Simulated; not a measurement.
**Trial structures of Hf₃Ge: starts and ends**

All numbers below come from DFT PBE, scalar-relativistic, plane waves, PAW. All cells share a 420 eV cutoff and Γ-centred k meshes spaced at most about 0.3 Å⁻¹ (about 0.25 or finer for metals, 2π included). No spin polarisation in the final relaxations.

Each guess was relaxed in cell and atoms at zero pressure, within the symmetry of its start. Temperature and zero-point effects are left out. Coordination counts Hf atoms around Ge (those within 1.25 times the shortest such distance or 1.15 times the sum of covalent radii).

```tsv
guess	made from	start group	V start (Å³/atom)	end group	V end (Å³/atom)	coordination at the end	gap on mesh (eV)	E over the lowest end (meV/atom)
1	random cell	P6/mmm	20.4	P6/mmm	29.2	Ge 2	0	1179
2	a Materials Project cell	I4/mmm	20.3	I4/mmm (TiAl3 (D0_22))	20.4	Ge 12	0	0
3	random cell	P-62m	22.1	?	?	?	?	?
4	random cell	P-6m2	22.6	P-6m2	21.0	Ge 6	0	67
```

Guess 3 as it starts:

```
Hf Ge
1.0
     4.80271    0.00000    0.00000
    -2.40136    4.15927    0.00000
     0.00000    0.00000    4.41880
Hf Ge
3 1
Direct
  0.42299 0.00000 0.00000
  0.00000 0.42299 0.00000
  0.57701 0.57701 0.00000
  0.00000 0.00000 0.00000
```

Question: Predict the end of this guess and its energy over the lowest end.

Answer: It ends in space group P6/mmm (No. 191), with a = 5.828 Å, c = 2.974 Å, 21.9 Å³/atom and no gap. It lies 0.52 eV/atom over the lowest end, above guess 4 and below guess 1. Counting Hf atoms around Ge, this end has Ge 6 and the lowest (guess 2) has Ge 12.

```yaml
crystal:
  lattice:
    - [5.82817, 0.00000, 0.00000]
    - [-2.91409, 5.04735, 0.00000]
    - [0.00000, 0.00000, 2.97355]
  atoms:
    - { symbol: Hf, position: [0.50000, 0.00000, 0.00000] }
    - { symbol: Hf, position: [0.00000, 0.50000, 0.00000] }
    - { symbol: Hf, position: [0.50000, 0.50000, 0.00000] }
    - { symbol: Ge, position: [0.00000, 0.00000, 0.00000] }
```

The zero of energy is the elements' standard structures at the same level; no fitted shifts are applied.

Question: Is the lowest end bound against the elements?

Answer: Yes: its formation energy is −0.25 eV/atom. It lies below the elements, which doesn't yet make it stable against other compounds or structures.

These runs have no spin–orbit coupling, which can matter for Hf. Cells relaxed within their symmetry can be saddle points. Some types were kept out of the candidates beforehand, so the set may lack a known form.

Timing: 4 of the runs behind this (PBE cell relaxation; inputs of 4 atoms) needed 3.3 to 7.6 min of wall time each, on one thread of Intel Xeon at 2.7 GHz. Launch command: `dft run input.yaml --threads 1 --pin off --max-ram 2560MiB --backend cpu --events-out ev --progress --plain --runs-dir out`. The hosts were shared, so the times are rough. The program was a development build.
